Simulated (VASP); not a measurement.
# Ti2O (P-3m1) in VASP: further runs

The runs below take Ti2O through single point, relaxation of cell and atoms, with PBE, PBEsol, LDA.

Everything below comes from runs of VASP 6.6.1. Logs are shortened: lines on timing, memory, paths and dates and some standing lists are left out, and cuts for length are marked.

## 1. The structure

Symmetry: P-3m1, No. 164, trigonal system. Conventional cell: a = 2.919 Å, b = 2.919 Å, c = 4.713 Å, α = 90.00°, β = 90.00°, γ = 120.00°. Ti (site symmetry 3m) has 3 O at 2.14 Å as nearest neighbours. O (site symmetry -3m) is surrounded by 6 Ti at 2.14 Å.

## 2. Single point, PBE

Input file INCAR:

```
SYSTEM = Ti2O
ADDGRID = .False.
ALGO = Normal
EDIFF = 1E-6
ENCUT = 900
GGA = PE
ISIF = 2
ISMEAR = 0
LASPH = .True.
LCHARG = .False.
LREAL = .False.
LWAVE = .False.
NELM = 100
PREC = Accurate
SIGMA = 0.05
```

Input file KPOINTS:

```
k-points
0
Gamma
  13 13 7
  0 0 0
```

Input file POSCAR:

```
Ti2O
1.0
    2.9194000000      0.0000000000      0.0000000000
   -1.4597000000      2.5282745638      0.0000000000
    0.0000000000      0.0000000000      4.7130000000
Ti O
2 1
Direct
    0.3122740000      0.6520910000      0.7058380000
    0.6844540000      0.3305170000      0.2873400000
   -0.0178690000     -0.0046390000      0.0063140000
```

Potentials or basis: VASP PAW PBE potentials, release 64 (Ti_sv, O_h).

Launch:

```
$ cat potpaw_PBE.64/Ti_sv/POTCAR potpaw_PBE.64/O_h/POTCAR > POTCAR
$ mpirun -np 1 vasp_std > vasp.out
```

OUTCAR:

```text
SYSTEM = Ti2O
   EDIFF = 1E-6
   ENCUT = 900
   GGA = PE
   ISIF = 2
   ISMEAR = 0
   LASPH = .True.
   LREAL = .False.
   NELM = 100
   PREC = Accurate

 Found    592 irreducible k-points:

 Following reciprocal coordinates:
            Coordinates               Weight
  0.000000  0.000000  0.000000      1.000000
  0.076923 -0.000000  0.000000      2.000000
  0.000000  0.076923  0.000000      2.000000
 -0.076923  0.076923  0.000000      2.000000
  0.153846  0.000000  0.000000      2.000000
  0.000000  0.153846  0.000000      2.000000
   k-points           NKPTS =    592   k-points in BZ     NKDIM =    592   number of bands    NBANDS=     19
   number of dos      NEDOS =    301   number of ions     NIONS =      3
   total plane-waves  NPLWV =  43200
   dimension x,y,z NGX =    30 NGY =   30 NGZ =   48
   dimension x,y,z NGXF=    60 NGYF=   60 NGZF=   96
   ions per type =               2   1
   NGX,Y,Z   is equivalent  to a cutoff of  17.08, 17.08, 16.93 a.u.
   NGXF,Y,Z  is equivalent  to a cutoff of  34.17, 34.17, 33.86 a.u.
 SYSTEM =  Ti2O
   PREC   = accura    normal or accurate (medium, high low for compatibility)
   ISTART =      0    job   : 0-new  1-cont  2-samecut
   ICHARG =      2    charge: 1-file 2-atom 10-const
   ISPIN  =      1    spin polarized calculation?
   LNONCOLLINEAR =      F non collinear calculations
   LSORBIT =      F    spin-orbit coupling
   LASPH  =      T    aspherical Exc in radial PAW
   ENCUT  =  900.0 eV  66.15 Ry    8.13 a.u.   7.14  7.14 11.53*2*pi/ulx,y,z
   NELM   =    100;   NELMIN=  2; NELMDL= -5     # of ELM steps
   EDIFF  = 0.1E-05   stopping-criterion for ELM
[... 12 lines left out ...]
   EMIN   =  10.00;   EMAX   =-10.00  energy-range for DOS
   EFERMI =   0.00;   METHOD = LEGACY
   ISMEAR =     0;   SIGMA  =   0.05  broadening in eV -4-tet -1-fermi 0-gaus
   EFERMI_NEDOS =   21; number of points for ismear=-14 and -15
   IALGO  =     38    algorithm
[... 12 lines left out ...]
   LRPA    =     F    only Hartree local field effects (RPA)
 non-spin polarized calculation
 Gauss-broadening in eV      SIGMA  =   0.05
  energy-cutoff  :      900.00
  volume of cell :       34.79
 maximum number of plane-waves:      2151
 NGX is ok and might be reduce to    30
   NGX = 15   NGY = 15   NGZ = 23

 number of electron      29.9999999 magnetization

 Free energy of the ion-electron system (eV)
  ---------------------------------------------------
  ext. energy  EPLUGINS =         0.00000000
  ---------------------------------------------------
  free energy    TOTEN  =       -25.69220536 eV

  energy without entropy =      -25.69143404  energy(sigma->0) =      -25.69181970

 E-fermi :  10.6979     XC(G=0): -12.5040

 val. band max:       10.6898656692   @ k =  -0.0769   0.0769   0.2857
 cond. band min:      10.7036441657   @ k =   0.0000  -0.0769   0.2857
 fundamental gap:      0.0137784965
 Fermi energy:        10.6978715164

 k-point     1 :       0.0000    0.0000    0.0000
  band No.  band energies     occupation
      1     -46.5493      2.00000
      2     -46.3117      2.00000
      3     -23.3034      2.00000
      4     -22.5090      2.00000
      5     -22.4635      2.00000
      6     -22.3485      2.00000
[... 11 lines left out ...]
     18      11.3634      0.00000
     19      11.4622      0.00000

 k-point     2 :       0.0769   -0.0000    0.0000
  band No.  band energies     occupation
      1     -46.5414      2.00000
      2     -46.3104      2.00000
      3     -23.2856      2.00000
      4     -22.5566      2.00000
      5     -22.4775      2.00000
      6     -22.3554      2.00000
[... 11 lines left out ...]
     18      11.3215      0.00000
     19      11.6257      0.00000

 k-point     3 :       0.0000    0.0769    0.0000
  band No.  band energies     occupation
      1     -46.5418      2.00000
      2     -46.3100      2.00000
      3     -23.2865      2.00000
      4     -22.5406      2.00000
      5     -22.4928      2.00000
      6     -22.3636      2.00000
[... 11 lines left out ...]
     18      11.4713      0.00000
     19      11.5926      0.00000

 k-point     4 :      -0.0769    0.0769    0.0000
  band No.  band energies     occupation
      1     -46.5419      2.00000
      2     -46.3098      2.00000
      3     -23.2868      2.00000
      4     -22.5335      2.00000
      5     -22.5001      2.00000
      6     -22.3661      2.00000
[... 11 lines left out ...]
     18      11.4881      0.00000
     19      11.5755      0.00000

 k-point     5 :       0.1538    0.0000    0.0000
  band No.  band energies     occupation
      1     -46.5187      2.00000
      2     -46.3074      2.00000
      3     -23.2354      2.00000
      4     -22.6669      2.00000
      5     -22.5130      2.00000
      6     -22.4301      2.00000
[... 11 lines left out ...]
     18      11.6619      0.00000
     19      12.0781      0.00000

 k-point     6 :       0.0000    0.1538    0.0000
  band No.  band energies     occupation
      1     -46.5205      2.00000
      2     -46.3056      2.00000
      3     -23.2392      2.00000
      4     -22.6447      2.00000
      5     -22.5310      2.00000
      6     -22.4450      2.00000
[... 11 lines left out ...]
     18      11.8798      0.00000
     19      12.0092      0.00000

 [... further k-points ...]
[... 5 lines left out ...]
  --------------------------------------------------------------------------------------
  -------------------------------------------------------------------------------------
  Total        2.1314924      1.8725168      4.5867641      0.2030139      0.1114255      0.0273780
  in kB       98.1700669     86.2424388    211.2524272      9.3502031      5.1319208      1.2609455
  external PRESSURE =     131.8883110 kB  Pullay stress =       0.0000000 kB

 VOLUME and BASIS-vectors are now :
 -----------------------------------------------------------------------------
  energy-cutoff  :      900.00
  volume of cell :       34.79
      direct lattice vectors                 reciprocal lattice vectors
     2.919400000  0.000000000  0.000000000     0.342536138  0.197763331  0.000000000
    -1.459700000  2.528274564  0.000000000     0.000000000  0.395526662  0.000000000
     0.000000000  0.000000000  4.713000000     0.000000000  0.000000000  0.212179079

 POSITION                                       TOTAL-FORCE (eV/Angst)
 -----------------------------------------------------------------------------------
     -0.04020      1.64867      3.32661         0.182845      0.167252      2.828691
      1.51574      0.83564      1.35423        -0.551456     -0.058785     -2.250442
      1.41430      2.51655      0.02976         0.368611     -0.108467     -0.578249
 -----------------------------------------------------------------------------------
    total drift:                                0.000199     -0.000633      0.000907

  FREE ENERGIE OF THE ION-ELECTRON SYSTEM (eV)
  ---------------------------------------------------
  free  energy   TOTEN  =       -25.6922053594 eV

  energy  without entropy=      -25.6914340357  energy(sigma->0) =      -25.69181970
```

It took 8.7 min on 1 thread of Intel Xeon Platinum 8559C (Emerald Rapids), shared host; peak memory 0.83 GiB.

These settings aren't checked as converged: the numbers below hold their error.

What came out:

```
Free energy            : -25.6922 eV
Pressure               : 13.2 GPa
Largest force          : 2.840 eV/Å
Band gap on the k mesh : none (metal or under the smearing width)
```

Caveat: the cutoff is under 1.25 times the usual one of these potentials, so pressure, stress and relaxed cells hold a basis-set (Pulay) error; semilocal functionals often make such compounds metallic where correlation or magnetic order opens a gap, which also shifts bond lengths.

## 3. Relaxation of cell and atoms, PBEsol

Input file INCAR:

```
  PREC = Accurate
  ENCUT = 600
  EDIFF = 1E-6
  ISMEAR = -1
  SIGMA = 0.05
  LREAL = F
  LASPH = T
  NELM = 100
  ALGO = Fast
  ISIF = 3
  LWAVE = F
  LCHARG = F
  GGA = PS
  IBRION = 2
  NSW = 60
  EDIFFG = -0.02
```

Input file KPOINTS:

```
Automatic mesh
0
Gamma
  8 8 6
```

Input file POSCAR:

```
Ti2O
1.0
    2.9194000000      0.0000000000      0.0000000000
   -1.4597000000      2.5282745638      0.0000000000
    0.0000000000      0.0000000000      4.7130000000
Ti O
2 1
Direct
    0.3333333333      0.6666666667      0.7212600000
    0.6666666667      0.3333333333      0.2787400000
    0.0000000000      0.0000000000      0.0000000000
```

Potentials or basis: VASP PAW PBE potentials, release 64 (Ti_sv, O).

Launch:

```
$ cat potpaw_PBE.64/Ti_sv/POTCAR potpaw_PBE.64/O/POTCAR > POTCAR
$ mpirun -np 1 vasp_std > vasp.out
```

It took 8.3 min on 1 thread of Intel Xeon Platinum 8259CL at 2.50GHz (Skylake/Cascade Lake), shared host; peak memory 0.19 GiB.

Results (log left out):

- Free energy: -27.6182 eV
- Relaxed volume: 11.90 Å³/atom
- Relaxed cell: a = 2.955 Å, b = 2.955 Å, c = 4.719 Å, α = 90.00°, β = 90.00°, γ = 120.00°
- Space group after relaxing (to 0.05 Å): P-3m1 (No. 164)
- Energy gained by relaxing: 33.0 meV/atom
- Ionic steps: 6
- Pressure after relaxing: 0.2 GPa
- Largest force after relaxing: 0.007 eV/Å
- Band gap on the k mesh: none (metal or under the smearing width)

Forces on the atoms (eV/Å):
```
Ti   0.000  0.000 -0.007
Ti   0.000  0.000  0.007
O    0.000  0.000  0.000
```

Stress tensor (GPa, compression positive):
```
0.27 0.00 0.00
0.00 0.27 0.00
0.00 0.00 0.10
```

The path:
| step | energy change (eV) | largest force (eV/Å) | pressure (GPa) | volume (Å³) |
| --- | --- | --- | --- | --- |
| 1 | 0.0000 | 1.2834 | 4.57 | 34.79 |
| 2 | -0.0737 | 0.0850 | -4.19 | 36.48 |
| 3 | -0.0800 | 0.2832 | -2.52 | 36.08 |
| 4 | -0.0937 | 0.0044 | 1.72 | 35.39 |
| 5 | -0.0937 | 0.0276 | 1.50 | 35.44 |
| 6 | -0.0991 | 0.0070 | 0.21 | 35.69 |

Final structure:
```xyz
3
Lattice="2.9551 0.0000 0.0000 -1.4776 2.5592 0.0000 0.0000 0.0000 4.7193" Properties=species:S:1:pos:R:3 pbc="T T T"
Ti    0.0000    1.7061    3.4820
Ti    1.4776    0.8531    1.2373
O    -1.4776    2.5592    0.0000
```

Levels at points of the mesh, in eV from the Fermi level:
| k point | band 11 | band 12 | band 13 | band 14 | band 15 | band 16 | band 17 | band 18 | band 19 |
| --- | --- | --- | --- | --- | --- | --- | --- | --- | --- |
| (0.00, 0.00, 0.00) | -6.34 | -6.34 | -3.61 | 0.04 | 0.23 | 0.60 | 0.60 | 1.06 | 1.24 |
| (0.50, 0.00, 0.00) | -7.09 | -6.73 | -2.65 | -1.26 | -0.47 | 1.36 | 1.81 | 2.94 | 2.96 |
| (0.00, 0.00, 0.50) | -6.41 | -6.41 | -1.72 | -1.51 | 0.11 | 0.11 | 1.33 | 2.07 | 2.07 |
| (0.50, 0.00, 0.50) | -7.13 | -6.66 | -1.66 | -1.19 | -0.57 | -0.10 | 1.13 | 2.79 | 3.00 |

Caveat: the PAW data sets were made with another functional, which shifts forces and pressure a little; semilocal functionals often make such compounds metallic where correlation or magnetic order opens a gap, which also shifts bond lengths. Zero-point motion and thermal expansion aren't in these numbers.

## 4. Relaxation of cell and atoms, LDA

Input file INCAR:

```
PREC = Accurate
ENCUT = 600
EDIFF = 1E-7
ISMEAR = -1
SIGMA = 0.05
LREAL = False
LASPH = True
NELM = 80
ALGO = Normal
ISIF = 3
LWAVE = False
LCHARG = False
IBRION = 2
NSW = 60
EDIFFG = -0.01
```

KPOINTS is that of step 3.

POSCAR is that of step 3.

Potentials or basis: VASP PAW LDA potentials, release 64 (Ti_sv, O).

Launch:

```
$ cat potpaw_LDA.64/Ti_sv/POTCAR potpaw_LDA.64/O/POTCAR > POTCAR
$ mpirun -np 1 vasp_std > vasp.out
```

Wall time 1.9 min (1 thread of Intel Xeon Platinum 8488C (Sapphire Rapids), shared host); peak memory 0.17 GiB.

The run converged. Its results:

* Free energy: -28.7550 eV
* Relaxed volume: 11.60 Å³/atom
* Relaxed cell: a = 2.934 Å, b = 2.934 Å, c = 4.666 Å, α = 90.00°, β = 90.00°, γ = 120.00°
* Space group after relaxing (to 0.05 Å): P-3m1 (No. 164)
* Energy gained by relaxing: 36.6 meV/atom
* Ionic steps: 8
* Pressure after relaxing: 0.0 GPa
* Largest force after relaxing: 0.004 eV/Å
* Band gap on the k mesh: none (metal or under the smearing width)

Forces on the atoms (eV/Å):
```
Ti   0.000  0.000 -0.004
Ti   0.000  0.000  0.004
O    0.000  0.000  0.000
```

Stress tensor (GPa, compression positive):
```
 0.05  0.00  0.00
 0.00  0.05  0.00
 0.00  0.00 -0.02
```

Step by step:
| step | energy change (eV) | largest force (eV/Å) | pressure (GPa) | volume (Å³) |
| --- | --- | --- | --- | --- |
| 1 | 0.0000 | 1.4050 | -1.31 | 34.79 |
| 2 | -0.0892 | 0.0390 | 2.61 | 34.31 |
| 3 | -0.0900 | 0.1444 | 2.16 | 34.35 |
| 4 | -0.1058 | 0.0819 | -1.70 | 35.04 |
| 5 | -0.1059 | 0.0753 | -1.95 | 35.09 |
| 6 | -0.1087 | 0.0557 | 0.87 | 34.69 |
| 7 | -0.1099 | 0.0072 | -0.13 | 34.83 |
| 8 | -0.1099 | 0.0037 | 0.03 | 34.79 |

Final structure:
```
Ti O
1.0
     2.93424    0.00000    0.00000
    -1.46712    2.54113    0.00000
     0.00000    0.00000    4.66633
Ti O
2 1
Direct
  0.33333 0.66667 0.73953
  0.66667 0.33333 0.26047
  0.00000 0.00000 0.00000
```

Levels at points of the mesh, in eV from the Fermi level:
```
           k point  band 13  band 14  band 15  band 16  band 17  band 18
(0.00, 0.00, 0.00)    -3.44     0.10     0.23     0.60     0.60     1.02
(0.50, 0.00, 0.00)    -2.73    -1.23    -0.41     1.44     1.85     3.00
(0.00, 0.00, 0.50)    -1.60    -1.46     0.07     0.07     1.38     2.14
(0.50, 0.00, 0.50)    -1.70    -1.14    -0.54    -0.03     1.17     2.72
```

Caveat: semilocal functionals often make such compounds metallic where correlation or magnetic order opens a gap, which also shifts bond lengths.
